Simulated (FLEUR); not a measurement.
# HfTaN2 (R-3m) in FLEUR: notebook

The runs below take HfTaN2 through band structure, equation of state, with r2SCAN.

All numbers are computed with FLEUR MaX-R8.1 (later development tree); they aren't measurements. Logs are shortened: lines on timing, memory, paths and dates and some standing lists are left out, and cuts for length are marked.

## (1) The structure

Symmetry: R-3m, No. 166, trigonal system. The conventional cell has a = 3.173 Å, b = 3.173 Å, c = 15.403 Å, α = 90.00°, β = 90.00°, γ = 120.00°. Around Ta (site symmetry -3m) lie 6 N at 2.24 Å. Hf (site symmetry -3m) has 6 N at 2.23 Å as nearest neighbours. N (site symmetry 3m) is surrounded by 3 Hf at 2.23 Å and 3 Ta at 2.24 Å.

The cell comes from a database or a generator and needn't be the stable form of this composition.

## (2) Band structure, r2SCAN

inp.xml reads:

```xml
<?xml version="1.0" encoding="UTF-8" standalone="no"?>
<fleurInput fleurInputVersion="0.39">
   <comment>
      HfTaN2                                                                                              
   </comment>
   <calculationSetup>
      <cutoffs Kmax="4.8" Gmax="14.9" GmaxXC="14.9" numbands="0"/>
      <scfLoop itmax="80" minDistance="0.0001" maxIterBroyd="30" imix="Anderson" alpha="0.05" precondParam="0.0" spinf="2.0" sdNocoIR="T"/>
      <coreElectrons ctail="F" frcor="F" kcrel="0" coretail_lmax="0"/>
      <xcFunctional name="LibXC" relativisticCorrections="F">
         <LibXCName exchange="mgga_x_r2scan" correlation="mgga_c_r2scan"/>
         <AuxGGA exchange="117" correlation="130"/>
      </xcFunctional>
      <magnetism jspins="1"/>
      <soc l_soc="F" theta="0.0" phi="0.0" spav="F"/>
      <expertModes spex="0" secvar="F"/>
      <geometryOptimization l_f="F" forcealpha="1.0" forcemix="BFGS" epsdisp="0.00001" epsforce="0.00001"/>
      <ldaU l_linMix="F" mixParam="0.05" spinf="1.0"/>
   </calculationSetup>
   <cell>
      <bzIntegration valenceElectrons="63.0" mode="hist" fermiSmearingEnergy="0.00183747">
         <kPointListSelection listName="default-1"/>
         <!-- k-points included here -->
         <xi:include xmlns:xi="http://www.w3.org/2001/XInclude" href="kpts.xml"> </xi:include>
      </bzIntegration>
      <!-- symmetry operations included here -->
[... 52 lines left out ...]
         <lo type="SCLO" l="2" n="3" eDeriv="2"/>
      </species>
   </atomSpecies>
   <atomGroups>
      <atomGroup species="Tantalum (Ta)">
         <relPos label="                   1">1.000/2.000 1.000/2.000 1.000/2.000</relPos>
         <force calculate="T" relaxXYZ="TTT"/>
      </atomGroup>
      <atomGroup species="Hafnium (Hf)">
         <relPos label="                   2">.0000000000 .0000000000 .0000000000</relPos>
         <force calculate="T" relaxXYZ="TTT"/>
      </atomGroup>
      <atomGroup species="Nitrogen (N)">
         <relPos label="                   3">-.2502980000 -.2502980000 -.2502980000</relPos>
         <relPos label="                   4">.2502980000 .2502980000 .2502980000</relPos>
         <force calculate="T" relaxXYZ="TTT"/>
      </atomGroup>
   </atomGroups>
   <output dos="F" band="F" slice="F">
      <checks vchk="F" cdinf="F"/>
      <bandDOS minEnergy="-.5*Htr" maxEnergy="0.5*Htr" sigma="0.015" storeEVData="T"/>
      <vacuumDOS vacdos="F" integ="F" star="F" nstars="0" locx1="0.0" locy1="0.0" locx2="0.0" locy2="0.0" nstm="0" tworkf="0.0"/>
      <unfoldingBand unfoldBand="F" supercellX="1" supercellY="1" supercellZ="1"/>
      <plotting iplot="0" polar="F">
         <plot TwoD="T" vec1="  1.0  0.0  0.0" vec2="  0.0  1.0  0.0" vec3="  0.0  0.0  1.0" zero="  0.0  0.0  0.0" file="plot"/>
      </plotting>
      <chargeDensitySlicing numkpt="0" minEigenval="0.0" maxEigenval="0.0" nnne="0" pallst="F"/>
      <specialOutput eonly="F"/>
      <moessbauerParams electricFieldGradient="T" isomerShift="T" coreHyperfine="T" valenceHyperfine="T"/>
      <magneticCircularDichroism mcd="F" energyLo="-10.0" energyUp="0.0"/>
   </output>
  <!-- We include the file relax.xml here to enable relaxations (see documentation) -->
  <xi:include xmlns:xi="http://www.w3.org/2001/XInclude" href="relax.xml"> <xi:fallback/> </xi:include>
</fleurInput>
```

crystal.txt reads:

```
HfTaN2
&input cartesian=F /
1.5863159867  0.9158599620  5.1343890851
-1.5863159867  0.9158599620  5.1343890851
0.0000000000  -1.8317199239  5.1343890851
1.8897261246
1.0 1.0 1.0

4
73 0.5000000000  0.5000000000  0.5000000000
72 0.0000000000  0.0000000000  0.0000000000
7 0.7497020000  0.7497020000  0.7497020000
7 0.2502980000  0.2502980000  0.2502980000

&kpt div1=10 div2=10 div3=10 gamma=T /
```

inp.xml (bands) reads:

```
<?xml version="1.0" encoding="UTF-8" standalone="no"?>
<fleurInput fleurInputVersion="0.39">
   <comment>
      HfTaN2                                                                                              
   </comment>
   <calculationSetup>
      <cutoffs Kmax="4.8" Gmax="14.9" GmaxXC="14.9" numbands="0"/>
      <scfLoop itmax="80" minDistance="0.0001" maxIterBroyd="30" imix="Anderson" alpha="0.05" precondParam="0.0" spinf="2.0" sdNocoIR="T"/>
      <coreElectrons ctail="F" frcor="F" kcrel="0" coretail_lmax="0"/>
      <xcFunctional name="LibXC" relativisticCorrections="F">
         <LibXCName exchange="mgga_x_r2scan" correlation="mgga_c_r2scan"/>
         <AuxGGA exchange="117" correlation="130"/>
      </xcFunctional>
      <magnetism jspins="1"/>
      <soc l_soc="F" theta="0.0" phi="0.0" spav="F"/>
      <expertModes spex="0" secvar="F"/>
      <geometryOptimization l_f="F" forcealpha="1.0" forcemix="BFGS" epsdisp="0.00001" epsforce="0.00001"/>
      <ldaU l_linMix="F" mixParam="0.05" spinf="1.0"/>
   </calculationSetup>
   <cell>
      <bzIntegration valenceElectrons="63.0" mode="hist" fermiSmearingEnergy="0.00183747">
         <kPointListSelection listName="path-1"/>
         <!-- k-points included here -->
         <xi:include xmlns:xi="http://www.w3.org/2001/XInclude" href="kpts.xml"> </xi:include>
      </bzIntegration>
      <!-- symmetry operations included here -->
[... 53 lines left out ...]
      </species>
   </atomSpecies>
   <atomGroups>
      <atomGroup species="Tantalum (Ta)">
         <relPos label="                   1">1.000/2.000 1.000/2.000 1.000/2.000</relPos>
         <force calculate="T" relaxXYZ="TTT"/>
      </atomGroup>
      <atomGroup species="Hafnium (Hf)">
         <relPos label="                   2">.0000000000 .0000000000 .0000000000</relPos>
         <force calculate="T" relaxXYZ="TTT"/>
      </atomGroup>
      <atomGroup species="Nitrogen (N)">
         <relPos label="                   3">-.2502980000 -.2502980000 -.2502980000</relPos>
         <relPos label="                   4">.2502980000 .2502980000 .2502980000</relPos>
         <force calculate="T" relaxXYZ="TTT"/>
      </atomGroup>
   </atomGroups>
   <output dos="F" band="T" slice="F">
      <checks vchk="F" cdinf="F"/>
      <bandDOS minEnergy="-.5*Htr" maxEnergy="0.5*Htr" sigma="0.015" storeEVData="T"/>
      <vacuumDOS vacdos="F" integ="F" star="F" nstars="0" locx1="0.0" locy1="0.0" locx2="0.0" locy2="0.0" nstm="0" tworkf="0.0"/>
      <unfoldingBand unfoldBand="F" supercellX="1" supercellY="1" supercellZ="1"/>
      <plotting iplot="0" polar="F">
         <plot TwoD="T" vec1="  1.0  0.0  0.0" vec2="  0.0  1.0  0.0" vec3="  0.0  0.0  1.0" zero="  0.0  0.0  0.0" file="plot"/>
      </plotting>
      <chargeDensitySlicing numkpt="0" minEigenval="0.0" maxEigenval="0.0" nnne="0" pallst="F"/>
      <specialOutput eonly="F"/>
      <moessbauerParams electricFieldGradient="T" isomerShift="T" coreHyperfine="T" valenceHyperfine="T"/>
      <magneticCircularDichroism mcd="F" energyLo="-10.0" energyUp="0.0"/>
   </output>
  <!-- We include the file relax.xml here to enable relaxations (see documentation) -->
  <xi:include xmlns:xi="http://www.w3.org/2001/XInclude" href="relax.xml"> <xi:fallback/> </xi:include>
</fleurInput>
```

Potentials or basis: all-electron, FLAPW.

Run with:

```console
inpgen -f crystal.txt -profile fastHighL
# inp.xml edited to the form shown
fleur_MPI
fleur_MPI   # second run, on inp.xml (bands)
```

Standard output:

```text
Welcome to FLEUR        (www.flapw.de)
      MaX-Release 8.1          (www.max-centre.eu)
 func_ids         498         497         498         497
 MetaGGA potential functional detected - V_tau will be computed
 Auxiliary Potential for radial basis: exchange=         117  correlation=         130
The functional 'Re-regularized SCAN exchange by Furness et al' is an exchange functional, it belongs to the 'MGGA' family and is defined in the reference(s):
[1] J. W. Furness, A. D. Kaplan, J. Ning, J. P. Perdew, and J. Sun.,  J. Phys. Chem. Lett. 11, 8208-8215 (2020)
[2] J. W. Furness, A. D. Kaplan, J. Ning, J. P. Perdew, and J. Sun.,  J. Phys. Chem. Lett. 11, 9248-9248 (2020)
The functional 'Re-regularized SCAN correlation by Furness et al' is a correlation functional, it belongs to the 'MGGA' family and is defined in the reference(s):
[1] J. W. Furness, A. D. Kaplan, J. Ning, J. P. Perdew, and J. Sun.,  J. Phys. Chem. Lett. 11, 8208-8215 (2020)
[2] J. W. Furness, A. D. Kaplan, J. Ning, J. P. Perdew, and J. Sun.,  J. Phys. Chem. Lett. 11, 9248-9248 (2020)
 Using same functional for VXC and EXC

 ========== k-point set info ==========
 Selected k-point list: default-1
 k-point list type: mesh
 10 x 10 x 10
 Number of k points: 116

 ------------Calculation Setup---------------------------
 Number of MPI-tasks      :            1
 Number of PE/node        :            1
 Number of OMP-threads    :            1
 Most efficient MPI parallelization for:
           1           2           4          29          58         116
 Additional eigenvalue parallelization possible
 Number of basis functions:          694
 Approximate size of matrices (H+S) per k-point:         0.007 GB
 --------------------------------------------------------
The functional 'Hammer, Hansen, and Norskov' is an exchange functional, it belongs to the 'GGA' family and is defined in the reference(s):
[1] B. Hammer, L. B. Hansen, and J. K. Nørskov.,  Phys. Rev. B 59, 7413 (1999)
The functional 'Perdew, Burke & Ernzerhof' is a correlation functional, it belongs to the 'GGA' family and is defined in the reference(s):
[1] J. P. Perdew, K. Burke, and M. Ernzerhof.,  Phys. Rev. Lett. 77, 3865 (1996)
[2] J. P. Perdew, K. Burke, and M. Ernzerhof.,  Phys. Rev. Lett. 78, 1396 (1997)
 Using same functional for VXC and EXC
 Using auxiliary GGA potential for the first iteration of MetaGGA calculation.
 Reset of history
 Reset of history
 Iteration:     1   Distance:      53.58223093 me/bohr^3
The functional 'Hammer, Hansen, and Norskov' is an exchange functional, it belongs to the 'GGA' family and is defined in the reference(s):
[1] B. Hammer, L. B. Hansen, and J. K. Nørskov.,  Phys. Rev. B 59, 7413 (1999)
The functional 'Perdew, Burke & Ernzerhof' is a correlation functional, it belongs to the 'GGA' family and is defined in the reference(s):
[1] J. P. Perdew, K. Burke, and M. Ernzerhof.,  Phys. Rev. Lett. 77, 3865 (1996)
[2] J. P. Perdew, K. Burke, and M. Ernzerhof.,  Phys. Rev. Lett. 78, 1396 (1997)
 Using same functional for VXC and EXC
 Iteration:     2   Distance:      49.43806436 me/bohr^3
The functional 'Hammer, Hansen, and Norskov' is an exchange functional, it belongs to the 'GGA' family and is defined in the reference(s):
[1] B. Hammer, L. B. Hansen, and J. K. Nørskov.,  Phys. Rev. B 59, 7413 (1999)
The functional 'Perdew, Burke & Ernzerhof' is a correlation functional, it belongs to the 'GGA' family and is defined in the reference(s):
[1] J. P. Perdew, K. Burke, and M. Ernzerhof.,  Phys. Rev. Lett. 77, 3865 (1996)
[2] J. P. Perdew, K. Burke, and M. Ernzerhof.,  Phys. Rev. Lett. 78, 1396 (1997)
 Using same functional for VXC and EXC
 Iteration:     3   Distance:      46.12773079 me/bohr^3
The functional 'Hammer, Hansen, and Norskov' is an exchange functional, it belongs to the 'GGA' family and is defined in the reference(s):
[1] B. Hammer, L. B. Hansen, and J. K. Nørskov.,  Phys. Rev. B 59, 7413 (1999)
The functional 'Perdew, Burke & Ernzerhof' is a correlation functional, it belongs to the 'GGA' family and is defined in the reference(s):
[1] J. P. Perdew, K. Burke, and M. Ernzerhof.,  Phys. Rev. Lett. 77, 3865 (1996)
[2] J. P. Perdew, K. Burke, and M. Ernzerhof.,  Phys. Rev. Lett. 78, 1396 (1997)
 Using same functional for VXC and EXC
 Iteration:     4   Distance:      26.00705377 me/bohr^3
The functional 'Hammer, Hansen, and Norskov' is an exchange functional, it belongs to the 'GGA' family and is defined in the reference(s):
[1] B. Hammer, L. B. Hansen, and J. K. Nørskov.,  Phys. Rev. B 59, 7413 (1999)
The functional 'Perdew, Burke & Ernzerhof' is a correlation functional, it belongs to the 'GGA' family and is defined in the reference(s):
[1] J. P. Perdew, K. Burke, and M. Ernzerhof.,  Phys. Rev. Lett. 77, 3865 (1996)
[2] J. P. Perdew, K. Burke, and M. Ernzerhof.,  Phys. Rev. Lett. 78, 1396 (1997)
 Using same functional for VXC and EXC
 Iteration:     5   Distance:      14.10999705 me/bohr^3
The functional 'Hammer, Hansen, and Norskov' is an exchange functional, it belongs to the 'GGA' family and is defined in the reference(s):
[1] B. Hammer, L. B. Hansen, and J. K. Nørskov.,  Phys. Rev. B 59, 7413 (1999)
The functional 'Perdew, Burke & Ernzerhof' is a correlation functional, it belongs to the 'GGA' family and is defined in the reference(s):
[1] J. P. Perdew, K. Burke, and M. Ernzerhof.,  Phys. Rev. Lett. 77, 3865 (1996)
[2] J. P. Perdew, K. Burke, and M. Ernzerhof.,  Phys. Rev. Lett. 78, 1396 (1997)
 Using same functional for VXC and EXC
 Iteration:     6   Distance:       6.16451264 me/bohr^3
The functional 'Hammer, Hansen, and Norskov' is an exchange functional, it belongs to the 'GGA' family and is defined in the reference(s):
[1] B. Hammer, L. B. Hansen, and J. K. Nørskov.,  Phys. Rev. B 59, 7413 (1999)
The functional 'Perdew, Burke & Ernzerhof' is a correlation functional, it belongs to the 'GGA' family and is defined in the reference(s):
[1] J. P. Perdew, K. Burke, and M. Ernzerhof.,  Phys. Rev. Lett. 77, 3865 (1996)
[2] J. P. Perdew, K. Burke, and M. Ernzerhof.,  Phys. Rev. Lett. 78, 1396 (1997)
 Using same functional for VXC and EXC
[... 54 lines left out ...]
[2] J. P. Perdew, K. Burke, and M. Ernzerhof.,  Phys. Rev. Lett. 78, 1396 (1997)
 Using same functional for VXC and EXC
 Iteration:    15   Distance:       0.00918568 me/bohr^3
The functional 'Hammer, Hansen, and Norskov' is an exchange functional, it belongs to the 'GGA' family and is defined in the reference(s):
[1] B. Hammer, L. B. Hansen, and J. K. Nørskov.,  Phys. Rev. B 59, 7413 (1999)
The functional 'Perdew, Burke & Ernzerhof' is a correlation functional, it belongs to the 'GGA' family and is defined in the reference(s):
[1] J. P. Perdew, K. Burke, and M. Ernzerhof.,  Phys. Rev. Lett. 77, 3865 (1996)
[2] J. P. Perdew, K. Burke, and M. Ernzerhof.,  Phys. Rev. Lett. 78, 1396 (1997)
 Using same functional for VXC and EXC
 Iteration:    16   Distance:       0.00227454 me/bohr^3
The functional 'Hammer, Hansen, and Norskov' is an exchange functional, it belongs to the 'GGA' family and is defined in the reference(s):
[1] B. Hammer, L. B. Hansen, and J. K. Nørskov.,  Phys. Rev. B 59, 7413 (1999)
The functional 'Perdew, Burke & Ernzerhof' is a correlation functional, it belongs to the 'GGA' family and is defined in the reference(s):
[1] J. P. Perdew, K. Burke, and M. Ernzerhof.,  Phys. Rev. Lett. 77, 3865 (1996)
[2] J. P. Perdew, K. Burke, and M. Ernzerhof.,  Phys. Rev. Lett. 78, 1396 (1997)
 Using same functional for VXC and EXC
 Iteration:    17   Distance:       0.00179676 me/bohr^3
The functional 'Hammer, Hansen, and Norskov' is an exchange functional, it belongs to the 'GGA' family and is defined in the reference(s):
[1] B. Hammer, L. B. Hansen, and J. K. Nørskov.,  Phys. Rev. B 59, 7413 (1999)
The functional 'Perdew, Burke & Ernzerhof' is a correlation functional, it belongs to the 'GGA' family and is defined in the reference(s):
[1] J. P. Perdew, K. Burke, and M. Ernzerhof.,  Phys. Rev. Lett. 77, 3865 (1996)
[2] J. P. Perdew, K. Burke, and M. Ernzerhof.,  Phys. Rev. Lett. 78, 1396 (1997)
 Using same functional for VXC and EXC
 Iteration:    18   Distance:       0.00046083 me/bohr^3
The functional 'Hammer, Hansen, and Norskov' is an exchange functional, it belongs to the 'GGA' family and is defined in the reference(s):
[1] B. Hammer, L. B. Hansen, and J. K. Nørskov.,  Phys. Rev. B 59, 7413 (1999)
The functional 'Perdew, Burke & Ernzerhof' is a correlation functional, it belongs to the 'GGA' family and is defined in the reference(s):
[1] J. P. Perdew, K. Burke, and M. Ernzerhof.,  Phys. Rev. Lett. 77, 3865 (1996)
[2] J. P. Perdew, K. Burke, and M. Ernzerhof.,  Phys. Rev. Lett. 78, 1396 (1997)
 Using same functional for VXC and EXC
 Iteration:    19   Distance:       0.00004138 me/bohr^3

 ********************************************************************
 Run finished successfully
 Stop message:
   all done
 ********************************************************************
```

Run time: 11 min. Hardware: 1 thread of Arm Neoverse V2, shared host; peak memory 0.17 GiB.

Results:

```yaml
Free_energy: -838962.0047 eV
Band_gap_along_the_path: none (metal or under the smearing width)
Valence_electrons_inside_the_program's_atomic_spheres: Ta 24.63; Hf 23.67; N 3.68 (radii Ta 2.42, Hf 2.42, N 1.5 bohr)
```

Levels at the corners of the path, in eV from the Fermi level:
| point | band 29 | band 30 | band 31 | band 32 | band 33 | band 34 | band 35 | band 36 |
| --- | --- | --- | --- | --- | --- | --- | --- | --- |
| Γ | -3.66 | -3.61 | -1.33 | -1.33 | -1.17 | 1.10 | 1.10 | 1.86 |
| L | -6.07 | -5.98 | -1.71 | -0.79 | 2.62 | 2.64 | 3.96 | 4.44 |
| B1 | -6.30 | -6.29 | -0.43 | -0.34 | 1.60 | 2.81 | 3.72 | 3.73 |
| B | -6.30 | -6.29 | -0.43 | -0.34 | 1.60 | 2.81 | 3.72 | 3.73 |
| Z | -5.84 | -5.84 | -0.51 | -0.15 | -0.15 | 0.46 | 1.20 | 1.20 |
| Γ | -3.66 | -3.61 | -1.33 | -1.33 | -1.17 | 1.10 | 1.10 | 1.86 |
| X | -6.45 | -6.23 | -0.56 | 0.62 | 0.80 | 2.93 | 3.26 | 4.02 |
| Q | -6.45 | -6.23 | -0.56 | 0.62 | 0.80 | 2.93 | 3.26 | 4.02 |
| F | -4.65 | -4.46 | -4.41 | 2.39 | 2.41 | 2.99 | 3.14 | 4.39 |
| P1 | -5.15 | -4.63 | -3.86 | 2.07 | 2.38 | 2.40 | 3.26 | 4.53 |
| Z | -5.84 | -5.84 | -0.51 | -0.15 | -0.15 | 0.46 | 1.20 | 1.20 |
| L | -6.07 | -5.98 | -1.71 | -0.79 | 2.62 | 2.64 | 3.96 | 4.44 |
| P | -5.15 | -4.63 | -3.86 | 2.07 | 2.38 | 2.40 | 3.26 | 4.53 |

Core levels (eV from the Fermi level):
```
atom                                                                                                                                                                                                          levels
1 Ta  1s1/2 -67278.6, 2s1/2 -11548.4, 2p1/2 -11034.4, 2p3/2 -9764.2, 3s1/2 -2642.6, 3p1/2 -2414.6, 3p3/2 -2141.1, 4s1/2 -535.8, 3d3/2 -1757.2, 3d5/2 -1697.7, 4p1/2 -441.9, 4p3/2 -378.9, 4d3/2 -224.9, 4d5/2 -213.3
2 Hf  1s1/2 -65199.8, 2s1/2 -11139.8, 2p1/2 -10637.2, 2p3/2 -9445.4, 3s1/2 -2535.0, 3p1/2 -2312.6, 3p3/2 -2057.1, 4s1/2 -507.4, 3d3/2 -1681.6, 3d5/2 -1625.9, 4p1/2 -416.4, 4p3/2 -357.9, 4d3/2 -208.5, 4d5/2 -197.8
 3 N                                                                                                                                                                                                    1s1/2 -378.4
 4 N                                                                                                                                                                                                    1s1/2 -378.4
```

Caveat: the meta-GGA is that of a development version, with a GGA for the radial functions and cores and without core tails; spin-orbit coupling is left out, which moves the levels of the heavy elements.

## (3) Equation of state, r2SCAN, 10.52 Å³/atom (volume scaled by 0.94)

Changes to inp.xml since step 2:

```diff
@@ -6,3 +6,3 @@
    <calculationSetup>
-      <cutoffs Kmax="4.8" Gmax="14.9" GmaxXC="14.9" numbands="0"/>
+      <cutoffs Kmax="4.97" Gmax="15.4" GmaxXC="15.4" numbands="0"/>
       <scfLoop itmax="80" minDistance="0.0001" maxIterBroyd="30" imix="Anderson" alpha="0.05" precondParam="0.0" spinf="2.0" sdNocoIR="T"/>
@@ -27,3 +27,3 @@
       <xi:include xmlns:xi="http://www.w3.org/2001/XInclude" href="sym.xml"> </xi:include>
-      <bulkLattice scale="1.0">
+      <bulkLattice scale="0.9795861087">
          <bravaisMatrix>
@@ -37,3 +37,3 @@
       <species name="Tantalum (Ta)" element="Ta" atomicNumber="73">
-         <mtSphere radius="2.42" gridPoints="801" logIncrement="0.017"/>
+         <mtSphere radius="2.35" gridPoints="801" logIncrement="0.017"/>
          <atomicCutoffs lmax="10" lnonsphr="10"/>
@@ -52,3 +52,3 @@
       <species name="Hafnium (Hf)" element="Hf" atomicNumber="72">
-         <mtSphere radius="2.42" gridPoints="801" logIncrement="0.017"/>
+         <mtSphere radius="2.34" gridPoints="801" logIncrement="0.017"/>
          <atomicCutoffs lmax="10" lnonsphr="10"/>
@@ -67,3 +67,3 @@
       <species name="Nitrogen (N)" element="N" atomicNumber="7">
-         <mtSphere radius="1.5" gridPoints="497" logIncrement="0.021"/>
+         <mtSphere radius="1.45" gridPoints="497" logIncrement="0.021"/>
          <atomicCutoffs lmax="8" lnonsphr="8"/>
```

Potentials or basis: all-electron, FLAPW.

Run with:

```console
inpgen -f crystal.txt -profile fastHighL
# inp.xml edited to the form shown
fleur_MPI
```

It took 11 min on 1 thread of Arm Neoverse V2, shared host; peak memory 0.17 GiB.

Results (log left out):

```yaml
Free_energy: -838961.8901 eV
Band_gap_on_the_k_mesh: none (metal or under the smearing width)
Valence_electrons_inside_the_program's_atomic_spheres: Ta 24.50; Hf 23.54; N 3.55 (radii Ta 2.35, Hf 2.34, N 1.45 bohr)
```

Caveat: the meta-GGA is that of a development version, with a GGA for the radial functions and cores and without core tails.

(Part 1 of 2 ends here.)
